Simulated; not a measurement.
# CuAu3 (Pm-3m): a series of runs, part 2 of 2

Earlier steps stand in the parts before.

### Step 4. Single point, B3LYP

Input file input:

```
crystal:
  lattice:
    - [3.98, 0.0, 0.0]
    - [0.0, 3.98, 0.0]
    - [0.0, 0.0, 3.98]
  atoms:
    - { symbol: Au, position: [0.5, 0.5, 0.0] }
    - { symbol: Au, position: [0.5, 0.0, 0.5] }
    - { symbol: Au, position: [0.0, 0.5, 0.5] }
    - { symbol: Cu, position: [0.0, 0.0, 0.0] }
hamiltonian:
  xc: b3lyp
  pseudopotentials: { kind: paw }
kpoints:
  mp_grid: { grid: [4, 4, 4] }
scf:
  occupations: { method: fermi_dirac, width: 0.05 }
output:
  forces: true
  stress: true
  eigenvalues: true
```

Potentials or basis: built-in PAW.

Log:

```text
Warning: output.stress: scf.convergence.dr2_threshold = 1e-7 eV (the SCF's general default) is looser than the 4e-10 eV advised for a printed stress (1e-10 eV for each atom of the cell: 4). What an SCF threshold leaves in a stress goes as its square root, and in the free energy as the threshold itself, and one threshold admits the most on a small cell: of the crystals measured, under no hybrid functional and no lock of the moments, on runs that ended without the residual-converged pass, on stresses that held no estimate of that error, the worst erred by over 100 MPa in a component at 1e-7 eV an atom and by under 5 at 1e-10. Set scf.convergence.dr2_threshold to 4e-10 eV or tighter. The threshold is an SCF's pass mark: one that does not reach it within its budget of iterations ends unconverged, or closes short of it on a stop that the run arms, and scf.convergence.dr2_threshold's page says what that costs each kind of run
Warning: output.stress: scf.exx.energy_threshold = 1e-6 eV is looser than the 4e-8 eV advised for a stress under a hybrid functional (1e-8 eV for each atom of the cell: 4). Every SCF of the exchange loop can meet its threshold on dr2 while the loop round them stops early: no threshold on dr2 bounds what that leaves in the stress. Set scf.exx.energy_threshold to 4e-8 eV or tighter. The threshold is the loop's pass mark: a loop that does not reach it within its budget of cycles ends unconverged, and scf.exx.energy_threshold's page has the law
[... 127 lines left out ...]
  k-point 1: bands = ["-96.9223", "-89.6895", "-89.6754", "-89.6729", "-53.1677", "-53.1677", "-53.1674", "-40.2036", "-40.2036", "-40.1869", "-40.0690", "-40.0690", "-40.0649", "-40.0207", "-39.9993", "-39.9993", "9.8503", "11.6717", "12.2241", "12.3217", "12.4509", "12.4509", "12.7166", "14.3253", "14.7400", "14.7400", "15.4772", "16.0088", "16.0088", "16.0287", "16.4909", "16.6205", "16.8233", "16.8810", "16.8810", "17.2438", "17.5942", "18.0112", "23.8269", "23.8269", "26.9082", "26.9141", "30.2725", "30.2725", "30.7180", "30.9596"]
  k-point 2: bands = ["-96.9223", "-89.6856", "-89.6792", "-89.6729", "-53.1676", "-53.1676", "-53.1672", "-40.1815", "-40.1815", "-40.1162", "-40.0913", "-40.0778", "-40.0778", "-40.0658", "-40.0119", "-40.0119", "11.2308", "12.3354", "12.3627", "12.4911", "13.3973", "13.3973", "13.5715", "13.9744", "14.0779", "14.0779", "14.9068", "15.0674", "15.3758", "15.3758", "15.5633", "16.2733", "16.2743", "16.2743", "16.3807", "16.6049", "17.2347", "17.5837", "26.3777", "26.7423", "26.9542", "26.9542", "27.5471", "27.5471", "29.7238", "31.0476"]
  k-point 9: bands = ["-96.9222", "-89.6793", "-89.6793", "-89.6793", "-53.1677", "-53.1677", "-53.1677", "-40.3087", "-40.1743", "-40.1743", "-40.1743", "-40.0205", "-40.0205", "-39.9832", "-39.9832", "-39.9832", "11.5378", "11.6058", "11.6058", "11.6058", "13.7786", "13.7786", "13.7786", "14.5477", "14.5477", "14.5477", "15.0619", "15.0619", "17.0145", "17.0145", "17.0242", "17.0242", "17.0242", "17.1492", "17.1492", "17.1492", "18.8256", "18.9058", "18.9058", "18.9058", "23.7386", "23.7386", "23.7386", "25.1491", "36.0679", "36.4488"]
```

It took 42 s on 1 × NVIDIA H100 80GB HBM3 with 2 threads of AMD EPYC 7R13 (Zen 3), shared host; peak memory 2 GiB.

Results:

- Free energy: -46123.1433 eV
- Pressure: 14.8 GPa
- Band gap on the k mesh: none (metal or under the smearing width)

Levels at points of the mesh, in eV from the Fermi level:
| k point | band 36 | band 37 | band 38 | band 39 | band 40 | band 41 |
| --- | --- | --- | --- | --- | --- | --- |
| (0.00, 0.00, 0.00) | -2.40 | -2.40 | 1.66 | 1.66 | 1.66 | 7.03 |
| (0.00, 0.00, -0.50) | -3.41 | -2.78 | -2.43 | 6.37 | 6.73 | 6.94 |
| (0.00, -0.50, -0.50) | -3.62 | -1.57 | -0.60 | -0.36 | -0.36 | 9.58 |
| (-0.50, -0.50, -0.50) | -2.86 | -1.18 | -1.10 | -1.10 | -1.10 | 3.73 |

Caveat: the k mesh is coarse (spacing up to 0.39 Å⁻¹), so the values aren't converged, least of all with exact exchange; the PAW data sets come from PBE, with cores solved anew for the run's functional, which leaves a small shift of forces and pressure; the thresholds are loose for stress.

### Step 5. Single point, r2SCAN0

Changes to input since step 4:

```diff
@@ -11,3 +11,3 @@
 hamiltonian:
-  xc: b3lyp
+  xc: r2scan0
   pseudopotentials: { kind: paw }
@@ -21 +21,5 @@
   eigenvalues: true
+  write_density: true
+  write_potential: true
+  elf: true
+  volumetric_format: npy
```

Wall time 25 s (1 × NVIDIA H100 80GB HBM3 with 2 threads of AMD EPYC 7R13 (Zen 3), shared host); peak memory 2.3 GiB.

Results (log left out):

```yaml
Free_energy: -46110.6298 eV
Pressure: 3.0 GPa
Band_gap_on_the_k_mesh: none (metal or under the smearing width)
```

Levels at points of the mesh, in eV from the Fermi level:
```tsv
k point	band 35	band 36	band 37	band 38	band 39	band 40	band 41	band 42
(0.00, 0.00, 0.00)	-2.76	-2.76	-2.76	1.73	1.73	1.73	7.47	7.47
(0.00, 0.00, -0.50)	-4.01	-3.81	-3.14	-2.78	7.01	7.21	7.21	7.26
(0.00, -0.50, -0.50)	-3.99	-3.99	-1.82	-0.72	-0.51	-0.51	10.15	10.62
(-0.50, -0.50, -0.50)	-3.25	-3.25	-1.41	-1.31	-1.31	-1.31	3.98	3.98
```

Caveat: the k mesh is coarse (spacing up to 0.39 Å⁻¹), so the values aren't converged, least of all with exact exchange; the PAW data sets come from PBE, with cores solved anew for the run's functional, which leaves a small shift of forces and pressure; the thresholds are loose for stress. Spin-orbit coupling is left out, which matters for the levels of Au.

### Step 6. Single point, r2SCANh

Changes to input since step 5:

```diff
@@ -11,3 +11,3 @@
 hamiltonian:
-  xc: r2scan0
+  xc: r2scanh
   pseudopotentials: { kind: paw }
```

Potentials or basis: built-in PAW.

Log:

```text
Warning: output.stress: scf.convergence.dr2_threshold = 1e-7 eV (the SCF's general default) is looser than the 4e-10 eV advised for a printed stress (1e-10 eV for each atom of the cell: 4). What an SCF threshold leaves in a stress goes as its square root, and in the free energy as the threshold itself, and one threshold admits the most on a small cell: of the crystals measured, under no hybrid functional and no lock of the moments, on runs that ended without the residual-converged pass, on stresses that held no estimate of that error, the worst erred by over 100 MPa in a component at 1e-7 eV an atom and by under 5 at 1e-10. Set scf.convergence.dr2_threshold to 4e-10 eV or tighter. The threshold is an SCF's pass mark: one that does not reach it within its budget of iterations ends unconverged, or closes short of it on a stop that the run arms, and scf.convergence.dr2_threshold's page says what that costs each kind of run
Warning: output.stress: scf.exx.energy_threshold = 1e-6 eV is looser than the 4e-8 eV advised for a stress under a hybrid functional (1e-8 eV for each atom of the cell: 4). Every SCF of the exchange loop can meet its threshold on dr2 while the loop round them stops early: no threshold on dr2 bounds what that leaves in the stress. Set scf.exx.energy_threshold to 4e-8 eV or tighter. The threshold is the loop's pass mark: a loop that does not reach it within its budget of cycles ends unconverged, and scf.exx.energy_threshold's page has the law
GPUs: using 1 of 1 available (devices: 1).
[... 2 set-up lines as earlier in the session ...]
Pseudopotential: Au, paw, valence charge 19, recommended cutoff 500 eV (meta_gga), Au.paw
Pseudopotential: Cu, paw, valence charge 19, recommended cutoff 500 eV (meta_gga), Cu.paw
Functional definition: r2SCANh
  parameter a = 0.1
  parameter k0 = 0.174
  parameter k1 = 0.065
  parameter a1 = 4.9479
  exchange = (1 - a)*r2scan_x(k0 = k0, k1 = k1, a1 = a1) + a*exact_x
  correlation = r2scan_c
device memory: the entry about to start is reckoned to put 1.7 GiB on a device that reports 35.0 GiB free (of which the cap on the GPU budget leaves the run 18.0 GiB)
GPU FFT provider: cuFFT
GPU libraries: cuBLAS 13.8.2, cuFFT 12.4.0, cuSOLVER 12.3.4
Crystal: 4 atoms, lattice volume = 63.045 Å³
Basis set: ecut = 500 eV, 1575 PW (Γ), exchange–correlation on 120×120×120 points (64 copies of the dense FFT grid, shifted against one another)
[... 81 lines left out ...]
  E_local      = -9371.351474  (includes V_loc(G=0)·N_el)
  E_nonlocal   = 635.558952
  E_hartree    = 4095.239297
  E_xc         = -671.537648
  E_vxc        = -946.092865  (∫ρ·V_xc dr)
  E_exx        = -141.544135  (= α·E_x^exact, valence–valence)
  E_paw        = -30802.284393  (= ΣΔE_a)
  E_vpaw       = -1531.422474  (= ΣTr[D̂ρ^β])
  E_aug_tail   = 0.002600  (compensation charges beyond the density's cutoff)
  E_vtau       = 63.242476  (kinetic-family band-sum trace: ∫τ·v_τ [+ j·A + Jᵃ·Aᵃ] dr)
  E_ewald      = -11976.562927
  E_core_change = -3.115896  (= ΣΔE_core)
  E_smearing   = -0.008396  (= −TS)
  E_closure    = 0.000002  (closes the sum)
  Σ components = -46117.238335   (vs F -46117.238335, Δ=0.00e0)
--- Forces (eV/Å), atoms counted from 1 ---
  atom   1  Au     0.00000000    -0.00000000    -0.00000000
  atom   2  Au     0.00000000    -0.00000000     0.00000000
  atom   3  Au     0.00000000    -0.00000000     0.00000000
  atom   4  Cu     0.00000000     0.00000000    -0.00000000
  max |Σ_I F_I| component: 3.53e-28 eV/Å
--- Stress (GPa, compression-positive) ---
        3.351455      -0.000000      -0.000000
       -0.000000       3.351455       0.000000
        0.000000      -0.000000       3.351455
  P = ⅓ Tr σ = 3.3515 GPa (33.515 kbar)
--- Band table (eV; the first three rows and the last of 10) ---
  k-point 0: bands = ["-98.2615", "-89.8990", "-89.8789", "-89.8789", "-53.6685", "-53.6685", "-53.6685", "-40.4387", "-40.4387", "-40.4387", "-40.2823", "-40.2823", "-40.2823", "-40.2080", "-40.2080", "-40.2080", "9.0035", "11.3020", "12.1143", "12.1143", "12.1143", "12.2648", "12.2648", "14.7705", "14.7705", "14.7705", "16.0696", "16.0696", "17.1403", "17.2307", "17.2307", "17.5263", "17.5263", "17.5263", "17.6287", "17.6287", "17.6287", "21.1207", "21.1207", "21.1207", "26.4700", "26.4700", "27.5440", "30.5554", "30.5554", "30.5554"]
  k-point 1: bands = ["-98.2615", "-89.8964", "-89.8814", "-89.8789", "-53.6686", "-53.6686", "-53.6684", "-40.4215", "-40.4215", "-40.4059", "-40.2874", "-40.2874", "-40.2831", "-40.2421", "-40.2204", "-40.2204", "9.7821", "11.7466", "12.3120", "12.3918", "12.5314", "12.5314", "12.8169", "14.4839", "14.8484", "14.8484", "15.5958", "16.1088", "16.1088", "16.1562", "16.5975", "16.9370", "17.1081", "17.1256", "17.1256", "17.5207", "17.6223", "17.7648", "23.2597", "23.2597", "26.3419", "26.4359", "29.7591", "29.7591", "30.1393", "30.4496"]
  k-point 2: bands = ["-98.2615", "-89.8923", "-89.8855", "-89.8788", "-53.6685", "-53.6685", "-53.6683", "-40.3995", "-40.3995", "-40.3365", "-40.3128", "-40.2971", "-40.2971", "-40.2840", "-40.2325", "-40.2325", "11.1685", "12.2802", "12.4313", "12.5754", "13.4428", "13.4428", "13.6873", "14.1337", "14.1538", "14.1538", "14.9095", "15.0986", "15.4497", "15.4497", "15.6298", "16.3622", "16.6367", "16.6367", "16.7555", "16.9527", "17.5162", "17.6173", "25.9095", "26.1912", "26.3621", "26.3621", "26.9804", "26.9804", "29.0875", "30.4885"]
  k-point 9: bands = ["-98.2615", "-89.8855", "-89.8855", "-89.8855", "-53.6686", "-53.6686", "-53.6686", "-40.5272", "-40.3935", "-40.3935", "-40.3935", "-40.2406", "-40.2406", "-40.2027", "-40.2027", "-40.2027", "11.5936", "11.6515", "11.6515", "11.6515", "13.8746", "13.8746", "13.8746", "14.6998", "14.6998", "14.6998", "15.2564", "15.2564", "17.2062", "17.2062", "17.2062", "17.2967", "17.2967", "17.3070", "17.3070", "17.3070", "18.6091", "18.6484", "18.6484", "18.6484", "23.2117", "23.2117", "23.2117", "24.7146", "35.5830", "35.9400"]
```

rho_z.tsv:

```text
# z_ang	rho[e/angstrom^3]
# format = dft-planar-average/11
# lattice	3.980000000	0.000000000	0.000000000
# lattice	0.000000000	3.980000000	0.000000000
# lattice	0.000000000	0.000000000	3.980000000
# sites	4
# site	79	1.990000000	1.990000000	0.000000000
# site	79	1.990000000	0.000000000	1.990000000
# site	79	0.000000000	1.990000000	1.990000000
# site	29	0.000000000	0.000000000	0.000000000
0.000000	2.781420e0
0.132667	2.504085e0
0.265333	1.882066e0
0.398000	1.270899e0
0.530667	8.278509e-1
0.663333	5.460144e-1
[... 22 lines left out ...]
3.714667	1.882066e0
3.847333	2.504085e0
```

v_z.tsv:

```text
# z_ang	v_es[eV]	v_tot[eV]
# format = dft-planar-average/11
# xc	r2scanh
# density_cutoff_ev	2000
# datasets	Au=:simpson_from_first_knot:soft:fock:shift=0	Cu=:simpson_from_first_knot:soft:fock:shift=0
# lattice	3.980000000	0.000000000	0.000000000
# lattice	0.000000000	3.980000000	0.000000000
# lattice	0.000000000	0.000000000	3.980000000
# sites	4
# site	79	1.990000000	1.990000000	0.000000000
# site	79	1.990000000	0.000000000	1.990000000
# site	79	0.000000000	1.990000000	1.990000000
# site	29	0.000000000	0.000000000	0.000000000
0.000000	6.656133e0	-6.725798e0
0.132667	7.001876e0	-6.236139e0
0.265333	8.057979e0	-4.710342e0
0.398000	9.839261e0	-2.328333e0
0.530667	1.221209e1	6.820954e-1
0.663333	1.478071e1	3.879341e0
[... 22 lines left out ...]
3.714667	8.057979e0	-4.710342e0
3.847333	7.001876e0	-6.236139e0
```

Wall time 23 s (1 × NVIDIA H100 80GB HBM3 with 2 threads of AMD EPYC 7R13 (Zen 3), shared host); peak memory 2.3 GiB.

What came out:

- Free energy: -46117.2383 eV
- Pressure: 3.4 GPa
- Band gap on the k mesh: none (metal or under the smearing width)

Caveat: the k mesh is coarse (spacing up to 0.39 Å⁻¹), so the values aren't converged, least of all with exact exchange; the PAW data sets come from PBE, with cores solved anew for the run's functional, which leaves a small shift of forces and pressure; the thresholds are loose for stress. The run has no spin-orbit coupling, so splittings on Au are missing.

### Step 7. Overview

```tsv
level	cutoff (eV)	gap on the mesh (eV)	pressure (GPa)
PBE0	420	none	5.3
PBEsol0	420	none	-0.8
B3LYP	420	none	14.8
r2SCAN0	500	none	3.0
r2SCANh	500	none	3.4
```

Alike in all rows: task single point; potentials or basis built-in PAW; no spin polarisation; cell as given; k mesh 4 × 4 × 4; smearing fermi-dirac 0.05 eV; the mesh is coarse, so values aren't converged.

Caveats: all runs use coarse meshes; the PAW data sets come from PBE, with cores solved anew for the run's functional, which leaves a small shift of forces and pressure; the thresholds are loose for stress.

Total energies depend on the potentials used, so only differences within one code and one set of settings carry meaning.
